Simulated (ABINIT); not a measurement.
# AlRh (Pm-3m) in ABINIT: reference runs

Reference runs on AlRh: the cell as given and a disturbed copy.

All numbers are computed with ABINIT 10.8.3 (patched build); they aren't measurements. Logs are shortened: lines on timing, memory, paths and dates and some standing lists are left out, and cuts for length are marked. The log counts tension as positive stress, the text compression.

### 1 The structure

The structure is cubic, space group Pm-3m (No. 221). Conventional cell: a = 2.977 Å, b = 2.977 Å, c = 2.977 Å, α = 90.00°, β = 90.00°, γ = 90.00°. Rh (site symmetry m-3m) has 8 Al at 2.58 Å as nearest neighbours. Al (site symmetry m-3m) is surrounded by 8 Rh at 2.58 Å.

The cell comes from a database or a generator and needn't be the stable form of this composition.

### 2 Single point, PBEsol

Contents of run.abi:

```
# Pseudopotentials
pp_dirpath "./"
pseudos "Rh.upf, Al.upf"

# Structure
acell 3*1.0 Angstrom
rprim
     2.9773224700     0.0000000000     0.0000000000
     0.0000000000     2.9773224700     0.0000000000
     0.0000000000     0.0000000000     2.9773224700
ntypat 2
znucl 45 13
natom 2
typat 1 2
xcart
     2.8131620265     2.8131620265     2.8131620265
     0.0000000000     0.0000000000     0.0000000000

# Plane-wave basis
ecut 44.0

# k points
kptopt 1
ngkpt 9 9 9
nshiftk 1
shiftk 0.0 0.0 0.0

# Exchange and correlation
ixc -116133

# Bands and occupations
nband 14
occopt 3
tsmear 0.05 eV

# SCF cycle
nstep 100
tolvrs 1.0e-10

# Output
iomode 3
prtwf 0
prtden 0
prteig 0
prtebands 0
```

Potentials or basis: PseudoDojo NC SR PBEsol v0.4.1 standard.

Run with:

```
abinit run.abi > log 2>&1
```

run.abo:

```text
.Version 10.8.3 of ABINIT
 Symmetries : space group Pm -3 m (#221); Bravais cP (primitive cubic)
================================================================================
 Values of the parameters that define the memory need of the present run
     intxc =       0    ionmov =       0      iscf =       7    lmnmax =       6
     lnmax =       6     mgfft =      36  mpssoang =       3    mqgrid =    3001
     natom =       2  nloc_mem =       1    nspden =       1   nspinor =       1
    nsppol =       1      nsym =      48    n1xccc =    2501    ntypat =       2
    occopt =       3   xclevel =       2
       mpw =        2498          nfft =       46656          nkpt =          35
================================================================================
================================================================================

--------------------------------------------------------------------------------
------------- Echo of variables that govern the present computation ------------
--------------------------------------------------------------------------------
 -outvars: echo values of preprocessed input variables --------
            acell      1.8897261259E+00  1.8897261259E+00  1.8897261259E+00 Bohr
              amu      1.02905500E+02  2.69815390E+01
             ecut      4.40000000E+01 Hartree
              ixc     -116133
         kptrlatt        9    0    0      0    9    0      0    0    9
          kptrlen      5.06369165E+01
            natom           2
            nband          14
            ngfft          36      36      36
             nkpt          35
            nstep         100
             nsym          48
           ntypat           2
           occopt           3
           prtden           0
        prtebands           0
           prteig           0
            prtwf           0
            rprim      2.9773224700E+00  0.0000000000E+00  0.0000000000E+00
                       0.0000000000E+00  2.9773224700E+00  0.0000000000E+00
                       0.0000000000E+00  0.0000000000E+00  2.9773224700E+00
          spgroup         221
           tolvrs      1.00000000E-10
           tsmear      1.83746611E-03 Hartree
            typat      1  2
           xangst      1.4886612340E+00  1.4886612340E+00  1.4886612340E+00
                      -1.0084231243E-09 -1.0084231243E-09 -1.0084231243E-09
            xcart      2.8131620265E+00  2.8131620265E+00  2.8131620265E+00
                      -1.9056435240E-09 -1.9056435240E-09 -1.9056435240E-09
             xred      4.9999999966E-01  4.9999999966E-01  4.9999999966E-01
                      -3.3870134475E-10 -3.3870134475E-10 -3.3870134475E-10
            znucl       45.00000   13.00000

================================================================================

 chkinp: Checking input parameters for consistency.

================================================================================
== DATASET  1 ==================================================================

--- !DatasetInfo
iteration_state: {dtset: 1, }
dimensions: {natom: 2, nkpt: 35, mband: 14, nsppol: 1, nspinor: 1, nspden: 1, mpw: 2498, }
cutoff_energies: {ecut:  44.0, pawecutdg:  -1.0, }
electrons: {nelect:   2.00000000E+01, charge:   0.00000000E+00, occopt:   3.00000000E+00, tsmear:   1.83746611E-03, }
meta: {optdriver: 0, ionmov: 0, optcell: 0, iscf: 7, paral_kgb: 0, }
...

 Real(R)+Recip(G) space primitive vectors, cartesian coordinates (Bohr,Bohr^-1):
 R(1)=  5.6263241  0.0000000  0.0000000  G(1)=  0.1777359  0.0000000  0.0000000
 R(2)=  0.0000000  5.6263241  0.0000000  G(2)=  0.0000000  0.1777359  0.0000000
 R(3)=  0.0000000  0.0000000  5.6263241  G(3)=  0.0000000  0.0000000  0.1777359
 Unit cell volume ucvol=  1.7810423E+02 bohr^3
 Angles (23,13,12)=  9.00000000E+01  9.00000000E+01  9.00000000E+01 degrees

 getcut: wavevector=  0.0000  0.0000  0.0000  ngfft=  36  36  36
         ecut(hartree)=     44.000   => boxcut(ratio)=   2.14282

--- Pseudopotential description ------------------------------------------------
- pspini: atom type   1  psp file is ./Rh.upf
12 -116133 2 -1 1568                          pspcod,pspxc,lmax,lloc,mmax
     nproj     2     2     2

- pspini: atom type   2  psp file is ./Al.upf
12 -116133 2 -1 1876                          pspcod,pspxc,lmax,lloc,mmax
     nproj     2     2     2

   4.43942243E+02                                ecore*ucvol(ha*bohr**3)
--------------------------------------------------------------------------------

================================================================================

--- !BeginCycle
iteration_state: {dtset: 1, }
solver: {iscf: 7, nstep: 100, nline: 4, wfoptalg: 0, }
tolerances: {tolvrs: 1.00E-10, }
...

     iter   Etot(hartree)      deltaE(h)  residm     vres2
 ETOT  1  -119.38905740315    -1.194E+02 2.472E-01 3.943E+02
 ETOT  2  -119.27438386593     1.147E-01 2.148E-02 1.637E+03
 ETOT  3  -119.61371434965    -3.393E-01 3.558E-03 1.573E+01
 ETOT  4  -119.61588800989    -2.174E-03 1.111E-03 2.682E+00
 ETOT  5  -119.61632491997    -4.369E-04 2.372E-04 5.669E-02
 ETOT  6  -119.61633271535    -7.795E-06 5.179E-04 3.732E-04
 ETOT  7  -119.61633280100    -8.565E-08 1.197E-04 5.073E-06
 ETOT  8  -119.61633280196    -9.671E-10 2.146E-04 1.266E-08
 ETOT  9  -119.61633280197    -2.260E-12 9.019E-05 4.649E-09
 ETOT 10  -119.61633280197    -9.805E-13 8.950E-05 8.986E-12

 At SCF step   10       vres2   =  8.99E-12 < tolvrs=  1.00E-10 =>converged.

 Cartesian components of stress tensor (hartree/bohr^3)
  sigma(1 1)=  3.96847344E-05  sigma(3 2)=  0.00000000E+00
  sigma(2 2)=  3.96847344E-05  sigma(3 1)=  0.00000000E+00
  sigma(3 3)=  3.96847344E-05  sigma(2 1)=  0.00000000E+00

--- !ResultsGS
iteration_state: {dtset: 1, }
comment   : Summary of ground state results
lattice_vectors:
- [  5.6263241,   0.0000000,   0.0000000, ]
- [  0.0000000,   5.6263241,   0.0000000, ]
- [  0.0000000,   0.0000000,   5.6263241, ]
lattice_lengths: [   5.62632,    5.62632,    5.62632, ]
lattice_angles: [ 90.000,  90.000,  90.000, ] # degrees, (23, 13, 12)
lattice_volume:   1.7810423E+02
convergence: {deltae: -9.805E-13, res2:  8.986E-12, residm:  8.950E-05, diffor: null, }
etotal    :  -1.19616333E+02
entropy   :   0.00000000E+00
fermie    :   5.02019645E-01
cartesian_stress_tensor: # hartree/bohr^3
- [  3.96847344E-05,   0.00000000E+00,   0.00000000E+00, ]
- [  0.00000000E+00,   3.96847344E-05,   0.00000000E+00, ]
- [  0.00000000E+00,   0.00000000E+00,   3.96847344E-05, ]
pressure_GPa:  -1.1676E+00
xred      :
- [  5.0000E-01,   5.0000E-01,   5.0000E-01, Rh]
- [ -3.3870E-10,  -3.3870E-10,  -3.3870E-10, Al]
cartesian_forces: # hartree/bohr
- [ -0.00000000E+00,  -0.00000000E+00,  -0.00000000E+00, ]
- [ -0.00000000E+00,  -0.00000000E+00,  -0.00000000E+00, ]
force_length_stats: {min:   0.00000000E+00, max:   0.00000000E+00, mean:   0.00000000E+00, }
...

 Integrated electronic density in atomic spheres:
 ------------------------------------------------
 Atom  Sphere_radius  Integrated_density
    1        2.00000         14.15928866
    2        2.00000          0.95281719
================================================================================

 ----iterations are completed or convergence reached----

 Mean square residual over all n,k,spin=   55.737E-08; max=  89.500E-06
 reduced coordinates (array xred) for    2 atoms
       0.499999999661      0.499999999661      0.499999999661
      -0.000000000339     -0.000000000339     -0.000000000339
 rms dE/dt=  0.0000E+00; max dE/dt=  0.0000E+00; dE/dt below (all hartree)
    1       0.000000000000      0.000000000000      0.000000000000
    2       0.000000000000      0.000000000000      0.000000000000

 cartesian coordinates (angstrom) at end:
    1      1.48866123399158     1.48866123399158     1.48866123399158
    2     -0.00000000100842    -0.00000000100842    -0.00000000100842

 cartesian forces (hartree/bohr) at end:
    1     -0.00000000000000    -0.00000000000000    -0.00000000000000
    2     -0.00000000000000    -0.00000000000000    -0.00000000000000
 frms,max,avg= 0.0000000E+00 0.0000000E+00   0.000E+00  0.000E+00  0.000E+00 h/b

 cartesian forces (eV/Angstrom) at end:
    1     -0.00000000000000    -0.00000000000000    -0.00000000000000
    2     -0.00000000000000    -0.00000000000000    -0.00000000000000
 frms,max,avg= 0.0000000E+00 0.0000000E+00   0.000E+00  0.000E+00  0.000E+00 e/A
 length scales=  1.889726125908  1.889726125908  1.889726125908 bohr
              =  1.000000000000  1.000000000000  1.000000000000 angstroms
 Fermi (or HOMO) energy (hartree) =   0.50202   Average Vxc (hartree)=  -0.46830
 Eigenvalues (hartree) for nkpt=  35  k points:
 kpt#   1, nband= 14, wtk=  0.00137, kpt=  0.0000  0.0000  0.0000 (reduced coord)
  -2.39146   -1.21124   -1.21124   -1.21124    0.10540    0.32104    0.32104    0.44200
   0.44200    0.44200    0.69015    0.69015    0.69015    0.85711
      occupation numbers for kpt#   1
   2.00000    2.00000    2.00000    2.00000    2.00000    2.00000    2.00000    2.00000
   2.00000    2.00000    0.00000    0.00000    0.00000    0.00000
 prteigrs : prtvol=0 or 1, do not print more k-points.

--- !EnergyTerms
iteration_state     : {dtset: 1, }
comment             : Components of total free energy in Hartree
kinetic             :  3.98361740642918E+01
hartree             :  2.87988588652160E+01
xc                  : -2.00022654711595E+01
Ewald energy        : -8.24083458813135E+01
psp_core            :  2.49259801673611E+00
local_psp           : -9.56819665856971E+01
non_local_psp       :  7.34870152935631E+00
internal            : -1.19616245462570E+02
'-kT*entropy'       : -8.73393975094549E-05
total_energy        : -1.19616332801967E+02
total_energy_eV     : -3.25492623320214E+03
band_energy         : -7.80244327534934E+00
...

 Cartesian components of stress tensor (hartree/bohr^3)
  sigma(1 1)=  3.96847344E-05  sigma(3 2)=  0.00000000E+00
  sigma(2 2)=  3.96847344E-05  sigma(3 1)=  0.00000000E+00
  sigma(3 3)=  3.96847344E-05  sigma(2 1)=  0.00000000E+00

-Cartesian components of stress tensor (GPa)         [Pressure= -1.1676E+00 GPa]
- sigma(1 1)=  1.16756520E+00  sigma(3 2)=  0.00000000E+00
- sigma(2 2)=  1.16756520E+00  sigma(3 1)=  0.00000000E+00
- sigma(3 3)=  1.16756520E+00  sigma(2 1)=  0.00000000E+00

== END DATASET(S) ==============================================================
================================================================================

 -outvars: echo values of variables after computation  --------
            acell      1.8897261259E+00  1.8897261259E+00  1.8897261259E+00 Bohr
           etotal     -1.1961633280E+02
            fcart     -0.0000000000E+00 -0.0000000000E+00 -0.0000000000E+00
                      -0.0000000000E+00 -0.0000000000E+00 -0.0000000000E+00
            rprim      2.9773224700E+00  0.0000000000E+00  0.0000000000E+00
                       0.0000000000E+00  2.9773224700E+00  0.0000000000E+00
                       0.0000000000E+00  0.0000000000E+00  2.9773224700E+00
           strten      3.9684734380E-05  3.9684734380E-05  3.9684734380E-05
                       0.0000000000E+00  0.0000000000E+00  0.0000000000E+00
           xangst      1.4886612340E+00  1.4886612340E+00  1.4886612340E+00
                      -1.0084231243E-09 -1.0084231243E-09 -1.0084231243E-09
             xred      4.9999999966E-01  4.9999999966E-01  4.9999999966E-01
                      -3.3870134475E-10 -3.3870134475E-10 -3.3870134475E-10
 Calculation completed.
```

Run time: 33 s. Hardware: 1 thread of Arm Neoverse V2, shared host; peak memory 0.08 GiB.

What came out:

* Free energy: -3254.9262 eV
* Pressure: -1.2 GPa
* Band gap on the k mesh: none (metal or under the smearing width)
* Valence electrons inside the program's atomic spheres: Rh 14.16; Al 0.95

Levels at points of the mesh, in eV from the Fermi level:
```
           k point  band 8  band 9  band 10  band 11  band 12  band 13
(0.00, 0.00, 0.00)   -1.63   -1.63    -1.63     5.12     5.12     5.12
```

### 3 Single point, PBEsol (atoms moved at random, drawn with an rms of 0.05 Å)

Contents of run.abi:

```
# Pseudopotentials
pp_dirpath "./"
pseudos "Rh.upf, Al.upf"

# Structure
acell 5.626324053 5.626324053 5.626324053
rprim
     1.0000000000     0.0000000000     0.0000000000
     0.0000000000     1.0000000000     0.0000000000
     0.0000000000     0.0000000000     1.0000000000
ntypat 2
znucl 45 13
natom 2
typat 1 2
xcart
     2.9507200233     2.9413353147     2.8751359859
    -0.0406445650     0.0359578370     0.0087489339
chkprim 0
chksymtnons 0
tolsym 1.0e-6

# Plane-wave basis
ecut 44.0

# k points
kptopt 1
ngkpt 9 9 9
nshiftk 1
shiftk 0.0 0.0 0.0

# Exchange and correlation
ixc -116133

# Bands and occupations
nband 14
occopt 3
tsmear 0.05 eV

# SCF cycle
nstep 100
tolvrs 1.0e-10

# Output
iomode 3
prtwf 0
prteig 0
prtebands 0
enunit 2
prtden 1
prtvha 1
prtvclmb 1
prtpot 1
prtelf 1
```

Potentials or basis: PseudoDojo NC SR PBEsol v0.4.1 standard.

Run with:

```
abinit run.abi > log 2>&1
```

run.abo:

```text
.Version 10.8.3 of ABINIT
 Symmetries : space group P1 (#  1); Bravais aP (primitive triclinic)
================================================================================
 Values of the parameters that define the memory need of the present run
     intxc =       0    ionmov =       0      iscf =       7    lmnmax =       6
     lnmax =       6     mgfft =      36  mpssoang =       3    mqgrid =    3001
     natom =       2  nloc_mem =       1    nspden =       1   nspinor =       1
    nsppol =       1      nsym =       1    n1xccc =    2501    ntypat =       2
    occopt =       3   xclevel =       2
       mpw =        2498          nfft =       46656          nkpt =         365
================================================================================
================================================================================

--------------------------------------------------------------------------------
------------- Echo of variables that govern the present computation ------------
--------------------------------------------------------------------------------
 -outvars: echo values of preprocessed input variables --------
            acell      5.6263240530E+00  5.6263240530E+00  5.6263240530E+00 Bohr
              amu      1.02905500E+02  2.69815390E+01
          chkprim           0
      chksymtnons           0
             ecut      4.40000000E+01 Hartree
           enunit           2
                       outvar_i_n : Printing only first  50 k-points.
              ixc     -116133
                       outvar_i_n : Printing only first  50 k-points.
         kptrlatt        9    0    0      0    9    0      0    0    9
          kptrlen      5.06369165E+01
[... 183 lines left out ...]
 prteigrs : prtvol=0 or 1, do not print more k-points.

--- !EnergyTerms
iteration_state     : {dtset: 1, }
comment             : Components of total free energy in Hartree
kinetic             :  3.98437524334403E+01
hartree             :  2.88190537956201E+01
xc                  : -2.00044350740838E+01
Ewald energy        : -8.23824984346253E+01
psp_core            :  2.49259802180159E+00
local_psp           : -9.57338891563745E+01
non_local_psp       :  7.35063109819104E+00
internal            : -1.19614787316031E+02
'-kT*entropy'       : -8.64411718935447E-05
total_energy        : -1.19614873757202E+02
total_energy_eV     : -3.25488653057149E+03
band_energy         : -7.80717368405264E+00
...

 Cartesian components of stress tensor (hartree/bohr^3)
  sigma(1 1)=  1.66982481E-05  sigma(3 2)= -7.68871592E-06
  sigma(2 2)=  6.46567557E-06  sigma(3 1)= -1.44992053E-05
  sigma(3 3)=  3.84044131E-06  sigma(2 1)= -2.49687988E-05

-Cartesian components of stress tensor (GPa)         [Pressure= -2.6483E-01 GPa]
- sigma(1 1)=  4.91279421E-01  sigma(3 2)= -2.26209832E-01
- sigma(2 2)=  1.90226743E-01  sigma(3 1)= -4.26581348E-01
- sigma(3 3)=  1.12989684E-01  sigma(2 1)= -7.34607423E-01

== END DATASET(S) ==============================================================
================================================================================

 -outvars: echo values of variables after computation  --------
            acell      5.6263240530E+00  5.6263240530E+00  5.6263240530E+00 Bohr
           etotal     -1.1961487376E+02
            fcart     -1.2110825447E-02 -6.4061069941E-03 -3.7177677107E-03
                       1.2110825447E-02  6.4061069941E-03  3.7177677107E-03
           strten      1.6698248126E-05  6.4656755702E-06  3.8404413112E-06
                      -7.6887159191E-06 -1.4499205306E-05 -2.4968798787E-05
           xangst      1.5614537910E+00  1.5564876171E+00  1.5214564410E+00
                      -2.1508177530E-02  1.9028067881E-02  4.6297364364E-03
             xred      5.2444900001E-01  5.2278099999E-01  5.1101499999E-01
                      -7.2240000073E-03  6.3909999960E-03  1.5549999996E-03
 Calculation completed.
```

Wall time 5.5 min (1 thread of Arm Neoverse V2, shared host); peak memory 0.26 GiB.

Results:

```yaml
Free_energy: -3254.8865 eV
Pressure: -0.3 GPa
Largest_force: 0.730 eV/Å
Band_gap_on_the_k_mesh: none (metal or under the smearing width)
Valence_electrons_inside_the_program's_atomic_spheres: Rh 14.18; Al 0.96
```

Forces on the atoms (eV/Å):
```
Rh  -0.623 -0.329 -0.191
Al   0.623  0.329  0.191
```

Levels at points of the mesh, in eV from the Fermi level:
```tsv
k point	band 8	band 9	band 10	band 11	band 12	band 13
(0.00, 0.00, 0.00)	-1.66	-1.64	-1.63	5.13	5.13	5.16
```
